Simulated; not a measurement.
# Checking a converged run of FeB

System: FeB, an experimental structure (space group Pnma); the cell holds 8 atoms. Source: COD entry 1010477, which need not be the ambient phase.

Theory: DFT, PBE, PAW, plane waves, scalar-relativistic.

```yaml
crystal:
  lattice:
    - [5.495, 0.0, 0.0]
    - [0.0, 2.946, 0.0]
    - [0.0, 0.0, 4.053]
  atoms:
    - { symbol: Fe, position: [0.18, 0.25, 0.125], spin: 4.0 }
    - { symbol: Fe, position: [0.82, 0.75, 0.875], spin: -4.0 }
    - { symbol: Fe, position: [0.32, 0.75, 0.625], spin: -4.0 }
    - { symbol: Fe, position: [0.68, 0.25, 0.375], spin: 4.0 }
    - { symbol: B, position: [0.036, 0.25, 0.61] }
    - { symbol: B, position: [0.964, 0.75, 0.39] }
    - { symbol: B, position: [0.464, 0.75, 0.11] }
    - { symbol: B, position: [0.536, 0.25, 0.89] }
magnetization:
  spin_polarized: true
hamiltonian:
  xc: pbe
  pseudopotentials: { kind: paw }
basis:
  ecutwfc: 420
kpoints:
  mp_grid: { grid: [4, 7, 5] }
scf:
  occupations: { method: gaussian, width: 0.05 }
  lower_state_search: "off"
output:
  forces: true
  stress: true
```

Time: 19 s on 2 threads of Arm Neoverse V1, with other jobs on the host, peak memory 0.45 GiB.

The end of the output:

```
SCF converged after 14 iterations
Magnetization: 0.0000 μB (38.0000 up, 38.0000 down)
Absolute magnetization: 5.0372 μB (∫|ρ↑−ρ↓|, with the PAW one-centre terms)
Spin contamination: 1.9911 ħ² per cell (⟨S²⟩ above its minimum at these occupations)
Per-site moments (μB) at R_I (Å): [(1.1410, 0.8740), (-1.1410, 0.8740), (-1.1410, 0.8740), (1.1410, 0.8740), (-0.0030, 0.7287), (0.0030, 0.7287), (0.0030, 0.7287), (-0.0030, 0.7287)]
Free energy (F): -18548.289083 eV
Harris-Foulkes:  -18548.289083 eV  (|F-HF|=6.91e-8)
Internal energy: -18548.282412 eV  (E = F + TS)
E sigma→0 (E₀):  -18548.285748 eV
Entropy (-TS):   -0.006670 eV (-0.834 meV/atom)
Fermi energy:    17.757012 eV
--- Forces (eV/Å), atoms counted from 1 ---
  atom   1  Fe    -0.03217130     0.00000000    -0.08273182
  atom   2  Fe     0.03217350     0.00000000     0.08271033
  atom   3  Fe     0.03217350     0.00000000    -0.08271033
  atom   4  Fe    -0.03217130     0.00000000     0.08273182
  atom   5  B      0.13296150     0.00000000     0.54583813
  atom   6  B     -0.13294735    -0.00000000    -0.54578974
  atom   7  B     -0.13294735     0.00000000     0.54578974
  atom   8  B      0.13296150     0.00000000    -0.54583813
--- Stress (GPa, compression-positive) ---
       -9.627109       0.000000       0.000000
        0.000000      -3.902748       0.000000
        0.000000       0.000000      -7.164741
  P = ⅓ Tr σ = -6.8982 GPa (-68.982 kbar)
```

The mesh is too coarse to rank close states of a metal with certainty: differences of some tens of meV/atom may change, at times in sign.

Site moments are taken inside atomic spheres and don't add up to the total.

Question: Would you trust this as the ground state? If a lower solution is known, describe it.

Answer: No, on this mesh. A state 28.1 meV/atom (0.225 eV per cell) lower exists in this cell: ferromagnetic, site moments Fe1 1.26, Fe2 1.26, Fe3 1.26, Fe4 1.26 μB, total 4.91 μB per cell, no gap on the k-mesh. It was reached from: parallel moments, default search for lower states [Fe1 4.00, Fe2 4.00, Fe3 4.00, Fe4 4.00 μB]; the moments in brackets, symmetry off, plain SCF [Fe1 4.00, Fe2 4.00, Fe3 4.00, Fe4 4.00 μB]. The wrong state matters: forces differ by up to 0.17 eV/Å (largest force 0.50 there, 0.56 eV/Å here). States within about 5 meV/atom are too close for this mesh, smearing and search to settle their order. Orders that need a larger cell or non-collinear spins weren't tried. Sign patterns typed on Fe1 Fe2 Fe3 Fe4: ++++, +--+, +-+-, +-++, 00+0; other orders that fit weren't typed.
